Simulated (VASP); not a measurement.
# LaBi in VASP: relaxing the cell with several functionals

Where does rocksalt LaBi come to rest with PBEsol and LDA?

Program: VASP 6.6.1. PAW datasets, plane waves, zero pressure. (Simulation; spin polarisation is off.)

**Measured values to compare with.**

“Asymmetric mass acquisition in LaBi - a new topological semimetal candidate”, 2016, arxiv:1604.08945 quotes, for a bulk crystal of LaBi: lattice constant a 6.5799 Å.

The runs below are set against these values where they give the same quantity.

### 1 Starting point

The cell comes from an earlier relaxation with PBE in another program.

It is cubic, Fm-3m (No. 225); conventional cell a = 6.664 Å, 37.00 Å³ an atom. Around La lie 6 Bi at 3.33 Å; around Bi lie 6 La at 3.33 Å.

Structure file:

```xyz
2
Lattice="0.0000 3.3321 3.3321 3.3321 0.0000 3.3321 3.3321 3.3321 0.0000" Properties=species:S:1:pos:R:3 pbc="T T T"
La    0.0000    0.0000    0.0000
Bi    3.3321    3.3321    3.3321
```

### 2 PBEsol: cell and atoms

File INCAR:

```
ENCUT = 600.000000
SIGMA = 0.020000
EDIFF = 1.00e-07
EDIFFG = -5.00e-03
GGA = PS
PREC = Accurate
IBRION = 2
ISIF = 3
ISMEAR = -1
NBANDS = 20
NELM = 120
NSW = 40
LASPH = .TRUE.
LCHARG = .FALSE.
LWAVE = .FALSE.
LREAL = .FALSE.
```

File KPOINTS:

```
KPOINTS created by Atomic Simulation Environment
0
Gamma
6 6 6
0 0 0
```

File POSCAR:

```
La Bi
 1.0000000000000000
    -0.0000000000000000    3.3320965703455667    3.3320965703455667
     3.3320965703455667   -0.0000000000000000    3.3320965703455667
     3.3320965703455667    3.3320965703455667   -0.0000000000000000
 La  Bi
   1   1
Cartesian
 -0.0000000000000000 -0.0000000000000000  0.0000000000000000
  3.3320965703455667  3.3320965703455667  3.3320965703455667
```

The run uses the recommended PBE PAW datasets (26 valence electrons a neutral cell).

The run is started by

```sh
mpirun -np 1 vasp_std
```

The first run moved the cell so far that it was started again from its end, on a fresh basis. The second run's POSCAR:

```
La Bi
 1.0000000000000000
     0.0000000000000000    3.2794590779242645    3.2794590779242645
     3.2794590779242645   -0.0000000000000000    3.2794590779242645
     3.2794590779242645    3.2794590779242645    0.0000000000000000
 La  Bi
   1   1
Cartesian
  0.0000000000000000  0.0000000000000000  0.0000000000000000
  3.2794590779242645  3.2794590779242645  3.2794590779242645
```

The files below are the second run's.

Printed to the terminal (iteration lines stand in OSZICAR):

```text
POSCAR found type information on POSCAR LaBi
 POSCAR found :  2 types and       2 ions
 -----------------------------------------------------------------------------
|                                                                             |
|                                                                             |
|     You enforced a specific xc type in the INCAR file but a different       |
|     I HOPE YOU KNOW WHAT YOU ARE DOING!                                     |
|                                                                             |
 -----------------------------------------------------------------------------

 LDA part: xc-table for (Slater+PW92), standard interpolation
 POSCAR, INCAR and KPOINTS ok, starting setup
 FFT: planning ... GRIDC
 FFT: planning ... GRID_SOFT
 FFT: planning ... GRID
 WAVECAR not read
 WARNING: random wavefunctions but no delay for mixing, default for NELMDL
 entering main loop
 curvature:   0.00 expect dE= 0.000E+00 dE for cont linesearch  0.000E+00
 search vector abs. value=  0.168E-05
 reached required accuracy - stopping structural energy minimisation
```

OSZICAR:

```text
N       E                     dE             d eps       ncg     rms          rms(c)
DAV:   1     0.279379885688E+03    0.27938E+03   -0.12280E+04   640   0.206E+03
DAV:   2     0.244377794826E+02   -0.25494E+03   -0.24372E+03   768   0.350E+02
DAV:   3    -0.965327306135E+01   -0.34091E+02   -0.32680E+02   820   0.169E+02
DAV:   4    -0.117863738259E+02   -0.21331E+01   -0.21083E+01  1172   0.387E+01
DAV:   5    -0.118506053127E+02   -0.64231E-01   -0.64195E-01   992   0.508E+00    0.277E+00
DAV:   6    -0.117921722190E+02    0.58433E-01   -0.13359E-01  1220   0.275E+00    0.156E+00
DAV:   7    -0.117681447473E+02    0.24027E-01   -0.68718E-02  1016   0.252E+00    0.371E-01
DAV:   8    -0.117696960473E+02   -0.15513E-02   -0.48838E-03  1184   0.476E-01    0.212E-01
DAV:   9    -0.117709761991E+02   -0.12802E-02   -0.47737E-03   924   0.434E-01    0.566E-02
DAV:  10    -0.117712257667E+02   -0.24957E-03   -0.10149E-03  1248   0.154E-01    0.523E-02
DAV:  11    -0.117713595174E+02   -0.13375E-03   -0.39513E-04   896   0.104E-01    0.236E-02
DAV:  12    -0.117714004279E+02   -0.40910E-04   -0.35498E-04  1152   0.877E-02    0.779E-03
DAV:  13    -0.117714007923E+02   -0.36445E-06   -0.12271E-05  1040   0.193E-02    0.548E-03
DAV:  14    -0.117714010330E+02   -0.24064E-06   -0.41208E-06  1120   0.127E-02    0.592E-04
DAV:  15    -0.117714010221E+02    0.10926E-07   -0.27087E-07   964   0.266E-03
   1 F= -.11771401E+02 E0= -.11771184E+02  d E =-.117714E+02
```

From OUTCAR:

```text
k-points           NKPTS =     16   k-points in BZ     NKDIM =     16   number of bands    NBANDS=     20

   NELECT =      26.0000    total number of electrons

   dimension x,y,z NGX =    40 NGY =   40 NGZ =   40
   dimension x,y,z NGXF=    80 NGYF=   80 NGZF=   80

  energy-cutoff  :      600.00
  volume of cell :       70.54
      direct lattice vectors                 reciprocal lattice vectors
     0.000000000  3.279459078  3.279459078    -0.152464168  0.152464168  0.152464168
     3.279459078  0.000000000  3.279459078     0.152464168 -0.152464168  0.152464168
     3.279459078  3.279459078  0.000000000     0.152464168  0.152464168 -0.152464168

 k-points in reciprocal lattice and weights: KPOINTS created by Atomic Simulation Env
   0.00000000  0.00000000  0.00000000       0.005
   0.16666667  0.00000000  0.00000000       0.037
   0.33333333  0.00000000  0.00000000       0.037
   0.50000000  0.00000000  0.00000000       0.019
   0.16666667  0.16666667  0.00000000       0.028
   0.33333333  0.16666667  0.00000000       0.111
   0.50000000  0.16666667  0.00000000       0.111
  -0.33333333  0.16666667  0.00000000       0.111
[... 8 more k-points ...]

 E-fermi :   6.7408

 k-point     1 :       0.0000    0.0000    0.0000
  band No.  band energies     occupation
      1     -25.8423      2.00000
      2     -14.7794      2.00000
      3     -14.7794      2.00000
      4     -14.7261      2.00000
      5     -14.7261      2.00000
      6     -14.7261      2.00000
      7      -9.4779      2.00000
      8      -9.4779      2.00000
      9      -9.4779      2.00000
     10      -3.6656      2.00000
     11       7.1137      0.00000
     12       7.1137      0.00000
     13       7.1137      0.00000
     14       8.0369      0.00000
     15       8.0369      0.00000
     16       8.0369      0.00000
     17       8.6900      0.00000
     18       8.8508      0.00000
     19       9.0678      0.00000
     20       9.0839      0.00000

 k-point     2 :       0.1667    0.0000    0.0000
  band No.  band energies     occupation
      1     -25.8381      2.00000
      2     -14.7842      2.00000
      3     -14.7842      2.00000
      4     -14.7260      2.00000
      5     -14.7246      2.00000
      6     -14.7246      2.00000
      7      -9.5729      2.00000
      8      -9.4683      2.00000
      9      -9.4683      2.00000
     10      -3.4157      2.00000
     11       5.7090      2.00000
     12       6.3465      2.00000
     13       6.3465      2.00000
     14       8.0810      0.00000
     15       8.3126      0.00000
     16       8.3126      0.00000
     17       8.8969      0.00000
     18       8.9654      0.00000
     19       8.9664      0.00000
     20       9.0900      0.00000

 k-point     3 :       0.3333    0.0000    0.0000
  band No.  band energies     occupation
      1     -25.8296      2.00000
      2     -14.7943      2.00000
      3     -14.7943      2.00000
      4     -14.7260      2.00000
      5     -14.7212      2.00000
      6     -14.7212      2.00000
      7      -9.7485      2.00000
      8      -9.4491      2.00000
      9      -9.4491      2.00000
     10      -2.8863      2.00000
     11       4.1344      2.00000
     12       5.4877      2.00000
     13       5.4877      2.00000
     14       8.3153      0.00000
     15       8.7223      0.00000
     16       8.7223      0.00000
     17       9.0065      0.00000
     18       9.0065      0.00000
     19       9.0297      0.00000
     20       9.0930      0.00000

[... the tables of k-points 4 to 16 left out ...]

  Total       -0.0048143     -0.0048143     -0.0048143      0.0000000      0.0000000     -0.0000000
  in kB       -0.1093469     -0.1093469     -0.1093469      0.0000000      0.0000000     -0.0000000
  external PRESSURE =      -0.1093469 kB  Pullay stress =       0.0000000 kB

 POSITION                                       TOTAL-FORCE (eV/Angst)
 -----------------------------------------------------------------------------------
      0.00000      0.00000      0.00000        -0.000000     -0.000000     -0.000000
      3.27946      3.27946      3.27946         0.000000      0.000000      0.000000
 -----------------------------------------------------------------------------------
    total drift:                                0.000000     -0.000000      0.000000

  FREE ENERGIE OF THE ION-ELECTRON SYSTEM (eV)
  ---------------------------------------------------
  free  energy   TOTEN  =       -11.7714010221 eV

  energy  without entropy=      -11.7709677253  energy(sigma->0) =      -11.77118437
```

CONTCAR

```
La Bi
   1.00000000000000
     0.0000000000000000    3.2794590779242645    3.2794590779242645
     3.2794590779242645    0.0000000000000000    3.2794590779242645
     3.2794590779242645    3.2794590779242645    0.0000000000000000
  La              Bi
     1     1
Direct
     0.0000000000000000    0.0000000000000000    0.0000000000000000
     0.5000000000000000    0.5000000000000000    0.5000000000000000

  0.00000000E+00  0.00000000E+00  0.00000000E+00
  0.00000000E+00  0.00000000E+00  0.00000000E+00
```

Run time: 20 s. Hardware: 1 MPI rank of Intel Xeon 6975P-C, shared host; peak memory 0.25 GiB.

```
                       before   after   change
                a (Å)   6.664   6.559  -1.58 %
     volume (Å³/atom)  36.996  35.270  -4.66 %
shortest distance (Å)   3.332   3.279  -1.58 %
          space group   Fm-3m   Fm-3m     same
```

### 3 Relaxing with LDA

INCAR: that of step 2 with these lines changed.

```diff
@@ -4,3 +4,3 @@
 EDIFFG = -5.00e-03
-GGA = PS
+GGA = CA
 PREC = Accurate
```

KPOINTS is that of step 2.

POSCAR is that of step 2.

The run uses the recommended LDA PAW datasets (26 valence electrons a neutral cell).

The run is started by

```sh
mpirun -np 1 vasp_std
```

The first run moved the cell so far that it was started again from its end, on a fresh basis. The second run's POSCAR:

```
La Bi
 1.0000000000000000
     0.0000000000000000    3.2544590954884933    3.2544590954884933
     3.2544590954884933    0.0000000000000000    3.2544590954884933
     3.2544590954884933    3.2544590954884933    0.0000000000000000
 La  Bi
   1   1
Cartesian
  0.0000000000000000  0.0000000000000000  0.0000000000000000
  3.2544590954884933  3.2544590954884933  3.2544590954884933
```

The files below are the second run's.

Printed to the terminal (iteration lines stand in OSZICAR):

```text
POSCAR found type information on POSCAR LaBi
 POSCAR found :  2 types and       2 ions
 LDA part: xc-table for (Slater(with rela. corr.)+CA(PZ))
 , standard interpolation
 POSCAR, INCAR and KPOINTS ok, starting setup
 FFT: planning ... GRIDC
 FFT: planning ... GRID_SOFT
 FFT: planning ... GRID
 WAVECAR not read
 WARNING: random wavefunctions but no delay for mixing, default for NELMDL
 entering main loop
 curvature:   0.00 expect dE= 0.000E+00 dE for cont linesearch  0.000E+00
 search vector abs. value=  0.828E-05
 bond charge predicted
 reached required accuracy - stopping structural energy minimisation
```

OSZICAR:

```text
N       E                     dE             d eps       ncg     rms          rms(c)
DAV:   1     0.273374447731E+03    0.27337E+03   -0.12554E+04   664   0.207E+03
DAV:   2     0.258472250168E+02   -0.24753E+03   -0.23408E+03   728   0.348E+02
DAV:   3    -0.953677903515E+01   -0.35384E+02   -0.34019E+02   796   0.170E+02
DAV:   4    -0.123074565410E+02   -0.27707E+01   -0.24017E+01  1168   0.405E+01
DAV:   5    -0.123900280669E+02   -0.82572E-01   -0.82523E-01   908   0.573E+00    0.298E+00
DAV:   6    -0.123187853438E+02    0.71243E-01   -0.16163E-01  1268   0.294E+00    0.167E+00
DAV:   7    -0.122882825733E+02    0.30503E-01   -0.65847E-02  1048   0.233E+00    0.376E-01
DAV:   8    -0.122881297070E+02    0.15287E-03   -0.18657E-03  1116   0.334E-01    0.161E-01
DAV:   9    -0.122880178271E+02    0.11188E-03   -0.67213E-04  1024   0.213E-01    0.210E-02
DAV:  10    -0.122880219630E+02   -0.41358E-05   -0.52981E-05  1164   0.574E-02    0.880E-03
DAV:  11    -0.122880238668E+02   -0.19039E-05   -0.38876E-06  1032   0.137E-02    0.259E-03
DAV:  12    -0.122880238963E+02   -0.29535E-07   -0.27357E-07   936   0.418E-03
   1 F= -.12288024E+02 E0= -.12287809E+02  d E =-.122880E+02
       N       E                     dE             d eps       ncg     rms          rms(c)
DAV:   1    -0.122881845952E+02   -0.16073E-03   -0.45472E-03   892   0.803E-01    0.647E-02
DAV:   2    -0.122880459015E+02    0.13869E-03   -0.32216E-04   924   0.232E-01    0.243E-02
DAV:   3    -0.122880234856E+02    0.22416E-04   -0.10403E-04   972   0.124E-01    0.282E-03
DAV:   4    -0.122880236401E+02   -0.15458E-06   -0.39085E-06  1000   0.184E-02    0.239E-03
DAV:   5    -0.122880236520E+02   -0.11857E-07   -0.97282E-07   904   0.797E-03
   2 F= -.12288024E+02 E0= -.12287804E+02  d E =0.244334E-06
```

From OUTCAR:

```text
k-points           NKPTS =     16   k-points in BZ     NKDIM =     16   number of bands    NBANDS=     20

   NELECT =      26.0000    total number of electrons

   dimension x,y,z NGX =    40 NGY =   40 NGZ =   40
   dimension x,y,z NGXF=    80 NGYF=   80 NGZF=   80

  energy-cutoff  :      600.00
  volume of cell :       68.89
      direct lattice vectors                 reciprocal lattice vectors
    -0.000000000  3.253619194  3.253619194    -0.153675022  0.153675022  0.153675022
     3.253619194 -0.000000000  3.253619194     0.153675022 -0.153675022  0.153675022
     3.253619194  3.253619194  0.000000000     0.153675022  0.153675022 -0.153675022

 k-points in reciprocal lattice and weights: KPOINTS created by Atomic Simulation Env
   0.00000000  0.00000000  0.00000000       0.005
   0.16666667  0.00000000  0.00000000       0.037
   0.33333333  0.00000000  0.00000000       0.037
   0.50000000  0.00000000  0.00000000       0.019
   0.16666667  0.16666667  0.00000000       0.028
   0.33333333  0.16666667  0.00000000       0.111
   0.50000000  0.16666667  0.00000000       0.111
  -0.33333333  0.16666667  0.00000000       0.111
[... 8 more k-points ...]

 E-fermi :   6.8815

 k-point     1 :       0.0000    0.0000    0.0000
  band No.  band energies     occupation
      1     -25.5055      2.00000
      2     -14.6686      2.00000
      3     -14.6686      2.00000
      4     -14.6106      2.00000
      5     -14.6106      2.00000
      6     -14.6106      2.00000
      7      -9.1872      2.00000
      8      -9.1872      2.00000
      9      -9.1872      2.00000
     10      -3.5650      2.00000
     11       7.2318      0.00000
     12       7.2318      0.00000
     13       7.2318      0.00000
     14       8.1985      0.00000
     15       8.1985      0.00000
     16       8.1985      0.00000
     17       8.7027      0.00000
     18       9.0858      0.00000
     19       9.0876      0.00000
     20       9.0878      0.00000

 k-point     2 :       0.1667    0.0000    0.0000
  band No.  band energies     occupation
      1     -25.5006      2.00000
      2     -14.6740      2.00000
      3     -14.6740      2.00000
      4     -14.6106      2.00000
      5     -14.6090      2.00000
      6     -14.6090      2.00000
      7      -9.2955      2.00000
      8      -9.1763      2.00000
      9      -9.1763      2.00000
     10      -3.2955      2.00000
     11       5.8573      2.00000
     12       6.4829      2.00000
     13       6.4829      2.00000
     14       8.1999      0.00000
     15       8.4520      0.00000
     16       8.4520      0.00000
     17       8.9184      0.00000
     18       9.0132      0.00000
     19       9.0133      0.00000
     20       9.0910      0.00000

 k-point     3 :       0.3333    0.0000    0.0000
  band No.  band energies     occupation
      1     -25.4908      2.00000
      2     -14.6851      2.00000
      3     -14.6851      2.00000
      4     -14.6106      2.00000
      5     -14.6053      2.00000
      6     -14.6053      2.00000
      7      -9.4939      2.00000
      8      -9.1544      2.00000
      9      -9.1544      2.00000
     10      -2.7272      2.00000
     11       4.2612      2.00000
     12       5.6136      2.00000
     13       5.6136      2.00000
     14       8.4029      0.00000
     15       8.7697      0.00000
     16       8.7697      0.00000
     17       9.0191      0.00000
     18       9.0191      0.00000
     19       9.0380      0.00000
     20       9.0969      0.00000

[... the tables of k-points 4 to 16 left out ...]

  Total        0.0086775      0.0086775      0.0086775      0.0000000      0.0000000     -0.0000000
  in kB        0.2018252      0.2018252      0.2018252      0.0000000      0.0000000     -0.0000000
  external PRESSURE =       0.2018252 kB  Pullay stress =       0.0000000 kB

 POSITION                                       TOTAL-FORCE (eV/Angst)
 -----------------------------------------------------------------------------------
      3.25362     -0.00000      3.25362        -0.000000     -0.000000     -0.000000
      3.25362      3.25362      3.25362         0.000000      0.000000      0.000000
 -----------------------------------------------------------------------------------
    total drift:                                0.000000     -0.000000      0.000000

  FREE ENERGIE OF THE ION-ELECTRON SYSTEM (eV)
  ---------------------------------------------------
  free  energy   TOTEN  =       -12.2880236520 eV

  energy  without entropy=      -12.2875839298  energy(sigma->0) =      -12.28780379
```

CONTCAR

```
La Bi
   1.00000000000000
    -0.0000000000000000    3.2536191941013279    3.2536191941013279
     3.2536191941013279   -0.0000000000000000    3.2536191941013279
     3.2536191941013279    3.2536191941013279    0.0000000000000000
  La              Bi
     1     1
Direct
     0.0000000000000000    1.0000000000000000    0.0000000000000000
     0.5000000000000000    0.5000000000000000    0.5000000000000000

  0.00000000E+00  0.00000000E+00  0.00000000E+00
  0.00000000E+00  0.00000000E+00  0.00000000E+00
```

Run time: 20 s. Hardware: 1 MPI rank of Intel Xeon 6975P-C, shared host; peak memory 0.22 GiB.

The steps:

```
step  energy change (meV/atom)  largest force (eV/Å)  pressure (GPa)  volume (Å³/atom)
   1                       0.0                0.0000           -0.02            34.470
   2                       0.0                0.0000            0.02            34.443
```

```
                       before   after   change
                a (Å)   6.664   6.507  -2.36 %
     volume (Å³/atom)  36.996  34.443  -6.90 %
shortest distance (Å)   3.332   3.254  -2.36 %
          space group   Fm-3m   Fm-3m     same
```

### 4 Results

| level | a (Å) | volume (Å³/atom) | space group |
| --- | --- | --- | --- |
| PBEsol | 6.559 | 35.270 | Fm-3m |
| LDA | 6.507 | 34.443 | Fm-3m |

The PBEsol run changed the volume by -4.7 % from its own start of 37.00 Å³/atom. LDA gives the smallest cell and PBEsol the largest, 2.4 % apart in volume. A measured a is 6.5799 Å (quoted in “Asymmetric mass acquisition in LaBi - a new topological semimetal candidate”, 2016, arxiv:1604.08945); the misses are PBEsol -0.3 %, LDA -1.1 %.
